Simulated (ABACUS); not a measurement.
# TaS2 (P-3m1) in ABACUS: notebook

Runs on TaS2. Level: PBE. Tasks: equation of state.

Everything below comes from runs of ABACUS 3.10.1. Logs are shortened: lines on timing, memory, paths and dates and some standing lists are left out, and cuts for length are marked.

## Step 1: The crystal as given

Symmetry: P-3m1, No. 164, trigonal system. The conventional cell has a = 3.350 Å, b = 3.350 Å, c = 5.860 Å, α = 90.00°, β = 90.00°, γ = 120.00°. Ta (site symmetry -3m) is surrounded by 6 S at 2.43 Å. S (site symmetry 3m) is surrounded by 3 Ta at 2.43 Å.

## Step 2: Equation of state, PBE, 17.85 Å³/atom (volume scaled by 0.94)

INPUT reads:

```
INPUT_PARAMETERS
suffix              TaS2
calculation         scf
basis_type          lcao
pseudo_dir          ./
orbital_dir         ./
symmetry            1
dft_functional      pbe
ecutwfc             100
pseudo_rcut         10
nspin               1
nbands              17
ks_solver           genelpa
smearing_method     fd
smearing_sigma      0.00367493
scf_thr             1e-07
scf_nmax            100
mixing_type         broyden
mixing_beta         0.7
cal_force           1
cal_stress          1
out_mul             1
```

STRU reads:

```
ATOMIC_SPECIES
Ta 180.9479 Ta.upf
S 32.0600 S.upf

NUMERICAL_ORBITAL
Ta_confined-atom_7au_2s1p1d.orb
S_confined-atom_7au_1s1p.orb

LATTICE_CONSTANT
1.8897261246

LATTICE_VECTORS
3.2816134642 0.0000000000 0.0000000000
-1.6408067321 2.8419606254 0.0000000000
0.0000000000 0.0000000000 5.7403745971

ATOMIC_POSITIONS
Direct

Ta
0.0
1
0.0000000000 0.0000000000 0.0000000000 1 1 1

S
0.0
2
0.6666666667 0.3333333333 0.7500000000 1 1 1
0.3333333333 0.6666666667 0.2500000000 1 1 1
```

KPT reads:

```
K_POINTS
0
Gamma
9 9 5 0 0 0
```

Potentials or basis: PseudoDojo NC SR 0.4.1 PBE standard, SZ LCAO (the cutoffs set its grid).

Started as:

```console
$ OMP_NUM_THREADS=1 mpirun -np 4 abacus > log
```

running log:

```text
ABACUS v3.10.1

               Atomic-orbital Based Ab-initio Computation at UStc

 ------------------------------------------------------------------------------------

 READING GENERAL INFORMATION
                           global_out_dir = OUT.TaS2/
                           global_in_card = INPUT
                               pseudo_dir = ./
                              orbital_dir = ./
                                    DSIZE = 4
                                    GSIZE = 1

 READING UNITCELL INFORMATION
                                    ntype = 2
                  lattice constant (Bohr) = 1.88973
              lattice constant (Angstrom) = 1

 READING ATOM TYPE 1
                               atom label = Ta
                      L=0, number of zeta = 2
                      L=1, number of zeta = 1
                      L=2, number of zeta = 1
             number of atom for this type = 1

 READING ATOM TYPE 2
                               atom label = S
                      L=0, number of zeta = 1
                      L=1, number of zeta = 1
             number of atom for this type = 2

                        TOTAL ATOM NUMBER = 3
DIRECT COORDINATES
    atom                   x                   y                   z     mag                  vx                  vy                  vz
taud_Ta1            0.0000000000        0.0000000000        0.0000000000  0.0000        0.0000000000        0.0000000000        0.0000000000
taud_S1            0.6666666667        0.3333333333        0.7500000000  0.0000        0.0000000000        0.0000000000        0.0000000000
taud_S2            0.3333333333        0.6666666667        0.2500000000  0.0000        0.0000000000        0.0000000000        0.0000000000

                          Volume (Bohr^3) = 361.279
                             Volume (A^3) = 53.5359

 Lattice vectors: (Cartesian coordinate: in unit of a_0)
             +3.28161                  +0                  +0
             -1.64081            +2.84196                  +0
                   +0                  +0            +5.74037
 Reciprocal vectors: (Cartesian coordinate: in unit of 2 pi/a_0)
            +0.304728           +0.175935                  -0
                   -0            +0.35187                  -0
                   +0                  -0           +0.174205
 The esolver type has been set to : ksdft_lcao

                PAO radial cut off (Bohr) = 10

 Read in pseudopotential file is Ta.upf
                     pseudopotential type = NC
          exchange-correlation functional = PBE
                 nonlocal core correction = 1
                        valence electrons = 13
                                     lmax = 3
                           number of zeta = 4
                     number of projectors = 8
                           L of projector = 0
                           L of projector = 0
                           L of projector = 1
                           L of projector = 1
                           L of projector = 2
                           L of projector = 2
                           L of projector = 3
                           L of projector = 3
                PAO radial cut off (Bohr) = 10

 Read in pseudopotential file is S.upf
                     pseudopotential type = NC
          exchange-correlation functional = PBE
                 nonlocal core correction = 1
                        valence electrons = 6
                                     lmax = 2
                           number of zeta = 2
                     number of projectors = 6
                           L of projector = 0
                           L of projector = 0
                           L of projector = 1
                           L of projector = 1
                           L of projector = 2
                           L of projector = 2
     initial pseudo atomic orbital number = 18

 SETUP THE ELECTRONS NUMBER
            electron number of element Ta = 13
      total electron number of element Ta = 13
[... 49 lines left out ...]
 -------------------------------------------

 SETUP SEARCHING RADIUS FOR PROGRAM TO SEARCH ADJACENT ATOMS
                  longest orb rcut (Bohr) = 7
   longest nonlocal projector rcut (Bohr) = 2.3
                     search radius (Bohr) = 18.6
              searching radius is (Bohr)) = 18.6
         searching radius unit is (Bohr)) = 1.89
                         PeriodicBoundary = 1
                        Radius(unit:lat0) = 9.84
                                   glayer = [ 5, 5, 3 ]
                             glayer_minus = [ 4, 4, 2 ]

Find the coordinate range of the input atom(unit:lat0).
                                  min_tau = [ -19.7, -11.4, -11.5 ]
                                  max_tau = [ 21.3, 13.3, 15.8 ]
                                BoxNumber = [ 9, 9, 5 ]

 SETUP EXTENDED REAL SPACE GRID FOR GRID INTEGRATION
                          real space grid = [ 40, 40, 72 ]
                 big cell numbers in grid = [ 8, 8, 24 ]
             meshcell numbers in big cell = [ 5, 5, 3 ]
                        extended fft grid = [ 11, 11, 16 ]
                dimension of extened grid = [ 31, 31, 57 ]
                            UnitCellTotal = 75
              Atom number in sub-FFT-grid = 3
    Local orbitals number in sub-FFT-grid = 18
                                ParaV.nnr = 2601
                                 init_chg = atomic

 LCAO ALGORITHM --------------- ION=   1  ELEC=   1--------------------------------

 Density error is 0.0701477147046
----------------------------------------------------------
     Energy           Rydberg                 eV
----------------------------------------------------------
 E_KohnSham     -174.1632744493      -2369.6129148488
 E_Harris       -177.4770527930      -2414.6991822313
 E_Fermi        0.8880854504         12.0830224365
----------------------------------------------------------
[... 80 lines left out ...]
 Density error is 9.96718865077e-08
----------------------------------------------------------
     Energy           Rydberg                 eV
----------------------------------------------------------
 E_KohnSham     -174.2409959831      -2370.6703705659
 E_KS(sigma->0) -174.2404542916      -2370.6630004742
 E_Harris       -174.2409942098      -2370.6703464386
 E_band         -12.2129298238       -166.1654348779
 E_one_elec     -57.8421929018       -786.9834082790
 E_Hartree      39.3605587379        535.5278752992
 E_xc           -42.7468900461       -581.6012764069
 E_Ewald        -113.0113883901      -1537.5988209958
 E_entropy(-TS) -0.0010833831        -0.0147401835
 E_descf        0.0000000000         0.0000000000
 E_exx          0.0000000000         0.0000000000
 E_Fermi        0.8708794053         11.8489221836
----------------------------------------------------------

 charge density convergence is achieved
 final etot is -2370.6703706 eV
 EFERMI = 11.848922184 eV

 STATE ENERGY(eV) AND OCCUPATIONS    NSPIN == 1
 1/50 kpoint (Cartesian) = 0.0000 0.0000 0.0000 (1522 pws)
       1       -56.8934     0.00493827
       2       -23.6005     0.00493827
       3       -23.6005     0.00493827
       4       -23.5996     0.00493827
       5       -4.54919     0.00493827
       6       -1.86298     0.00493827
[... 9 lines left out ...]
      16        16.8044    4.47366e-46
[... 82 lines left out ...]
       4       -23.5667      0.0296296
       5       -3.89696      0.0296296
       6       -2.05827      0.0296296
[... 9 lines left out ...]
      16        16.7603    6.48869e-45
      17        17.2386    4.54713e-49

[... levels at 44 further k points ...]

 correction force for each atom along direction 1 is 8.78001e-15
 correction force for each atom along direction 2 is 4.84566e-15
 correction force for each atom along direction 3 is 1.09264e-14
------------------------------------------------------------------------------------------
 TOTAL-FORCE (eV/Angstrom)
------------------------------------------------------------------------------------------
                       Ta1         0.0000000000         0.0000000000         0.0000000000
                        S1         0.0000000000         0.0000000000        -4.0575727112
                        S2         0.0000000000         0.0000000000         4.0575727112
------------------------------------------------------------------------------------------

----------------------------------------------------------------
 TOTAL-STRESS (KBAR)
----------------------------------------------------------------
       334.3293718609        -0.0000000000        -0.0000000000
         0.0000000000       334.3293718605        -0.0000000000
        -0.0000000000         0.0000000000       346.6310341467
----------------------------------------------------------------
 TOTAL-PRESSURE: 338.429926 KBAR

 --------------------------------------------
 !FINAL_ETOT_IS -2370.6703705659092520 eV
 --------------------------------------------
```

It took 2.8 s on 4 MPI ranks of AMD EPYC 7B13 (Zen 3), shared host; peak memory 0.36 GiB.

These settings aren't checked as converged: the numbers below hold their error.

Results:

| Property | Result |
| --- | --- |
| Free energy | -2370.6704 eV |
| Pressure | 33.8 GPa |
| Largest force | 4.058 eV/Å |
| Band gap on the k mesh | none (metal or under the smearing width) |
| Mulliken charges | Ta +0.49; S -0.25 e |

Caveat: the atomic orbitals were generated for these runs and aren't a published set; Mulliken charges move with the basis; this functional lacks dispersion, which binds the layers, so the pressure and a relaxed spacing across them are unreliable; the basis of atomic orbitals isn't converged, which shifts pressures, moduli and gaps; forces of over 1 eV/Å show positions far from the minimum, so gaps and moduli don't describe the material at rest.

## Step 3: Equation of state, PBE, 18.23 Å³/atom (volume scaled by 0.96)

INPUT is that of step 2.

Changes to STRU since step 2:

```diff
@@ -12,5 +12,5 @@
 LATTICE_VECTORS
-3.2816134642 0.0000000000 0.0000000000
--1.6408067321 2.8419606254 0.0000000000
-0.0000000000 0.0000000000 5.7403745971
+3.3047241796 0.0000000000 0.0000000000
+-1.6523620898 2.8619750921 0.0000000000
+0.0000000000 0.0000000000 5.7808011022
```

KPT is that of step 2.

Potentials or basis: PseudoDojo NC SR 0.4.1 PBE standard, SZ LCAO (the cutoffs set its grid).

Started as:

```console
$ OMP_NUM_THREADS=1 mpirun -np 4 abacus > log
```

Wall time 2.9 s (4 MPI ranks of AMD EPYC 7B13 (Zen 3), shared host); peak memory 0.36 GiB.

The run converged, but some of its settings lie outside the range that counts as converged, so its numbers aren't taken as properties of the crystal.

Results:

```yaml
Free_energy: -2370.8929 eV
Pressure: 28.9 GPa
Largest_force: 3.545 eV/Å
Band_gap_on_the_k_mesh: none (metal or under the smearing width)
Mulliken_charges: Ta +0.51; S -0.25 e
```

Caveat: the atomic orbitals were generated for these runs and aren't a published set; Mulliken charges move with the basis; this functional lacks dispersion, which binds the layers, so the pressure and a relaxed spacing across them are unreliable; the basis of atomic orbitals isn't converged, which shifts pressures, moduli and gaps; forces of over 1 eV/Å show positions far from the minimum, so gaps and moduli don't describe the material at rest.

## Step 4: Equation of state, PBE, 18.60 Å³/atom (volume scaled by 0.98)

INPUT is that of step 3.

Changes to STRU since step 3:

```diff
@@ -12,5 +12,5 @@
 LATTICE_VECTORS
-3.3047241796 0.0000000000 0.0000000000
--1.6523620898 2.8619750921 0.0000000000
-0.0000000000 0.0000000000 5.7808011022
+3.3275161011 0.0000000000 0.0000000000
+-1.6637580505 2.8817134751 0.0000000000
+0.0000000000 0.0000000000 5.8206699559
```

KPT is that of step 3.

Started as:

```console
$ OMP_NUM_THREADS=1 mpirun -np 4 abacus > log
```

Wall time 3.2 s (4 MPI ranks of AMD EPYC 7B13 (Zen 3), shared host); peak memory 0.36 GiB.

These settings aren't checked as converged: the numbers below hold their error.

Results:

```
Free energy            : -2371.0818 eV
Pressure               : 24.3 GPa
Largest force          : 3.066 eV/Å
Band gap on the k mesh : none (metal or under the smearing width)
Mulliken charges       : Ta +0.52; S -0.26 e
```

Caveat: the atomic orbitals were generated for these runs and aren't a published set; Mulliken charges move with the basis; this functional lacks dispersion, which binds the layers, so the pressure and a relaxed spacing across them are unreliable; the basis of atomic orbitals isn't converged, which shifts pressures, moduli and gaps; forces of over 1 eV/Å show positions far from the minimum, so gaps and moduli don't describe the material at rest.

## Step 5: Equation of state, PBE, 18.98 Å³/atom

INPUT is that of step 4.

Changes to STRU since step 4:

```diff
@@ -12,5 +12,5 @@
 LATTICE_VECTORS
-3.3275161011 0.0000000000 0.0000000000
--1.6637580505 2.8817134751 0.0000000000
-0.0000000000 0.0000000000 5.8206699559
+3.3500000000 0.0000000000 0.0000000000
+-1.6750000000 2.9011851027 0.0000000000
+0.0000000000 0.0000000000 5.8600000000
```

KPT is that of step 4.

Started as:

```console
$ OMP_NUM_THREADS=1 mpirun -np 4 abacus > log
```

Wall time 3.2 s (4 MPI ranks of AMD EPYC 7B13 (Zen 3), shared host); peak memory 0.36 GiB.

These settings aren't checked as converged: the numbers below hold their error.

What came out:

| Item | Value |
| --- | --- |
| Free energy | -2371.2399 eV |
| Pressure | 20.2 GPa |
| Largest force | 2.620 eV/Å |
| Band gap on the k mesh | none (metal or under the smearing width) |
| Mulliken charges | Ta +0.53; S -0.26 e |

Caveat: the atomic orbitals were generated for these runs and aren't a published set; Mulliken charges move with the basis; this functional lacks dispersion, which binds the layers, so the pressure and a relaxed spacing across them are unreliable; the basis of atomic orbitals isn't converged, which shifts pressures, moduli and gaps; forces of over 1 eV/Å show positions far from the minimum, so gaps and moduli don't describe the material at rest.

## Step 6: Equation of state, PBE, 19.36 Å³/atom (volume scaled by 1.02)

INPUT is that of step 5.

Changes to STRU since step 5:

```diff
@@ -12,5 +12,5 @@
 LATTICE_VECTORS
-3.3500000000 0.0000000000 0.0000000000
--1.6750000000 2.9011851027 0.0000000000
-0.0000000000 0.0000000000 5.8600000000
+3.3721860770 0.0000000000 0.0000000000
+-1.6860930385 2.9203988090 0.0000000000
+0.0000000000 0.0000000000 5.8988090780
```

KPT is that of step 5.

Potentials or basis: PseudoDojo NC SR 0.4.1 PBE standard, SZ LCAO (the cutoffs set its grid).

Started as:

```console
$ OMP_NUM_THREADS=1 mpirun -np 4 abacus > log
```

Wall time 3.2 s (4 MPI ranks of AMD EPYC 7B13 (Zen 3), shared host); peak memory 0.36 GiB.

The run converged, but some of its settings lie outside the range that counts as converged, so its numbers aren't taken as properties of the crystal.

What came out:

```
Free energy            : -2371.3701 eV
Pressure               : 16.5 GPa
Largest force          : 2.204 eV/Å
Band gap on the k mesh : none (metal or under the smearing width)
Mulliken charges       : Ta +0.54; S -0.27 e
```

Caveat: the atomic orbitals were generated for these runs and aren't a published set; Mulliken charges move with the basis; this functional lacks dispersion, which binds the layers, so the pressure and a relaxed spacing across them are unreliable; the basis of atomic orbitals isn't converged, which shifts pressures, moduli and gaps; forces of over 1 eV/Å show positions far from the minimum, so gaps and moduli don't describe the material at rest.

## Step 7: Equation of state, PBE, 19.74 Å³/atom (volume scaled by 1.04)

INPUT is that of step 6.

Changes to STRU since step 6:

```diff
@@ -12,5 +12,5 @@
 LATTICE_VECTORS
-3.3721860770 0.0000000000 0.0000000000
--1.6860930385 2.9203988090 0.0000000000
-0.0000000000 0.0000000000 5.8988090780
+3.3940840028 0.0000000000 0.0000000000
+-1.6970420014 2.9393629690 0.0000000000
+0.0000000000 0.0000000000 5.9371141064
```

KPT is that of step 6.

Started as:

```console
$ OMP_NUM_THREADS=1 mpirun -np 4 abacus > log
```

It took 3.2 s on 4 MPI ranks of AMD EPYC 7B13 (Zen 3), shared host; peak memory 0.36 GiB.

The run converged, but some of its settings lie outside the range that counts as converged, so its numbers aren't taken as properties of the crystal.

Results:

```
Free energy            : -2371.4750 eV
Pressure               : 13.1 GPa
Largest force          : 1.816 eV/Å
Band gap on the k mesh : none (metal or under the smearing width)
Mulliken charges       : Ta +0.55; S -0.27 e
```

Caveat: the atomic orbitals were generated for these runs and aren't a published set; Mulliken charges move with the basis; this functional lacks dispersion, which binds the layers, so the pressure and a relaxed spacing across them are unreliable; the basis of atomic orbitals isn't converged, which shifts pressures, moduli and gaps; forces of over 1 eV/Å show positions far from the minimum, so gaps and moduli don't describe the material at rest.

## Step 8: Equation of state, PBE, 20.12 Å³/atom (volume scaled by 1.06)

INPUT is that of step 7.

Changes to STRU since step 7:

```diff
@@ -12,5 +12,5 @@
 LATTICE_VECTORS
-3.3940840028 0.0000000000 0.0000000000
--1.6970420014 2.9393629690 0.0000000000
-0.0000000000 0.0000000000 5.9371141064
+3.4157029551 0.0000000000 0.0000000000
+-1.7078514776 2.9580855309 0.0000000000
+0.0000000000 0.0000000000 5.9749311394
```

KPT is that of step 7.

Started as:

```console
$ OMP_NUM_THREADS=1 mpirun -np 4 abacus > log
```

It took 3.2 s on 4 MPI ranks of AMD EPYC 7B13 (Zen 3), shared host; peak memory 0.36 GiB.

These settings aren't checked as converged: the numbers below hold their error.

What came out:

```yaml
Free_energy: -2371.5569 eV
Pressure: 10.0 GPa
Largest_force: 1.453 eV/Å
Band_gap_on_the_k_mesh: none (metal or under the smearing width)
Mulliken_charges: Ta +0.56; S -0.28 e
```

Caveat: the atomic orbitals were generated for these runs and aren't a published set; Mulliken charges move with the basis; this functional lacks dispersion, which binds the layers, so the pressure and a relaxed spacing across them are unreliable; the basis of atomic orbitals isn't converged, which shifts pressures, moduli and gaps; forces of over 1 eV/Å show positions far from the minimum, so gaps and moduli don't describe the material at rest.

## Step 9: Equation of state, PBE

Potentials or basis: PseudoDojo NC SR 0.4.1 PBE standard, SZ LCAO (the cutoffs set its grid).

No new run: the results of the series are fitted here.

The run converged, but some of its settings lie outside the range that counts as converged, so its numbers aren't taken as properties of the crystal.

What came out:

| Property | Result |
| --- | --- |
| Equilibrium volume | 21.67 Å³/atom (rough: see the caveat) |
| Bulk modulus at fixed shape and positions | 116 GPa (rough) |

Caveat: the atomic orbitals were generated for these runs and aren't a published set; the minimum lies near or beyond the end of the volumes run; the cell was scaled at fixed shape and fractional positions, which overstates the stiffness of a crystal with free parameters, most of all of layers and chains; this functional lacks dispersion, which binds the layers, so the pressure and a relaxed spacing across them are unreliable; the basis of atomic orbitals isn't converged, which shifts pressures, moduli and gaps.
